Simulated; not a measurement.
A plane-wave DFT run (scalar-relativistic PAW potentials unless the input names others): input and command.

```yaml
crystal:
  lattice:
    - [4.8232773753, 0.0, 0.0]
    - [-2.4116386877, 4.1770807365, 0.0]
    - [0.0, 0.0, 4.6534124941]
  atoms:
    - { symbol: Mn, position: [0.0, 0.0, 0.0], spin: 4.6 }
    - { symbol: As, position: [0.6666666667, 0.3333333333, 0.5] }
    - { symbol: As, position: [0.3333333333, 0.6666666667, 0.5] }
    - { symbol: O, position: [0.0, 0.3664102155, 0.7205935071] }
    - { symbol: O, position: [0.6335897845, 0.6335897845, 0.7205935071] }
    - { symbol: O, position: [0.3664102155, 0.0, 0.7205935071] }
    - { symbol: O, position: [0.3664102155, 0.3664102155, 0.2794064929] }
    - { symbol: O, position: [0.6335897845, 0.0, 0.2794064929] }
    - { symbol: O, position: [0.0, 0.6335897845, 0.2794064929] }
basis:
  ecutwfc: 30
kpoints:
  mp_grid: { grid: [12, 12, 8] }
hamiltonian:
  xc: pbesol
scf:
  occupations: { method: gaussian, width: 0.02 }
  max_iter: 50
output:
  forces: true
  eigenvalues: true
  stress: true
magnetization:
  spin_polarized: true
```

```bash
dft run input.yaml --threads 1 --pin off --max-ram 2560MiB --backend cpu --events-out ev --progress --plain --runs-dir out
```

Question: What will the program do with this input?

Answer: The program refuses it, because of a cutoff far too low (basis.ecutwfc: 420 → 30). With the sound run's settings it is accepted.

Abridged log:
```
Error: inconsistent input (basis.ecutwfc, kpoints): the smallest per-k basis holds n_pw = 28 plane waves (k-point 1, counted from 0 among those solved) but the deck needs at least 43 band(s) per channel, and no run solves more bands than the smallest per-k basis has plane waves; raise basis.ecutwfc until the smallest per-k basis, which caps the automatic band count, holds at least 43 plane waves
```